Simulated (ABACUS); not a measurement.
The system is BeCo.

```xyz
2
Lattice="2.6060 0.0000 0.0000 0.0000 2.6060 0.0000 0.0000 0.0000 2.6060" Properties=species:S:1:pos:R:3 pbc="T T T"
Co    1.3030    1.3030    1.3030
Be    0.0000    0.0000    0.0000
```

* Program: ABACUS 3.10.1
* Task: single point
* Functional: PBE
* Potentials or basis: PseudoDojo NC SR 0.4.1 PBE standard
* Cutoff: 1361 eV
* Density cutoff: 5442 eV
* Basis: DZP LCAO (the cutoffs set its grid)
* k mesh: 10 × 10 × 10
* Occupations: fermi-dirac, width 0.05 eV
* Spin: collinear spin, ferromagnetic start
* Starting moments: [2.0, 0.0] μB

On this cell: pressure -0.7 GPa; largest force zero by symmetry; net moment 0.50 μB per cell; site moments Co +0.56; Be -0.05 μB; band gap on the k mesh none (metal or under the smearing width).

The same run follows on a disturbed copy (atoms moved at random, drawn with an rms of 0.05 Å):

```
Co Be
1.0
     2.60600    0.00000    0.00000
     0.00000    2.60600    0.00000
     0.00000    0.00000    2.60600
Co Be
1 1
Direct
  0.49708 0.50380 0.50797
  0.99031 0.99964 0.98884
```

Problem. What does the disturbed cell give?

Solution. The energy (extrapolated to zero smearing) moves by +5.9 meV/atom; pressure -0.5 GPa; largest force 0.432 eV/Å; net moment 0.50 μB per cell; site moments Co +0.55; Be -0.05 μB; band gap on the k mesh none (metal or under the smearing width).

Forces in eV/Å, atoms in the order of the input:
```
Co  -0.142 -0.087 -0.398
Be   0.142  0.087  0.398
```

Stress tensor (GPa, compression positive):
```
-0.43  0.03  0.15
 0.03 -0.40  0.09
 0.15  0.09 -0.65
```

Caveats: the atomic orbitals were generated for these runs and aren't a published set; the basis of atomic orbitals isn't converged, which shifts pressures, moduli and gaps.

Timing: of two timed runs behind this (PBE single point; inputs of 2 atoms), the shorter took 14 s of wall time and the longer 35 s, on 4 MPI ranks of Intel Xeon at 2.8 GHz (Skylake/Cascade Lake). Launch command: `OMP_NUM_THREADS=1 mpirun -np 4 abacus > log`. The hosts were shared with other jobs.
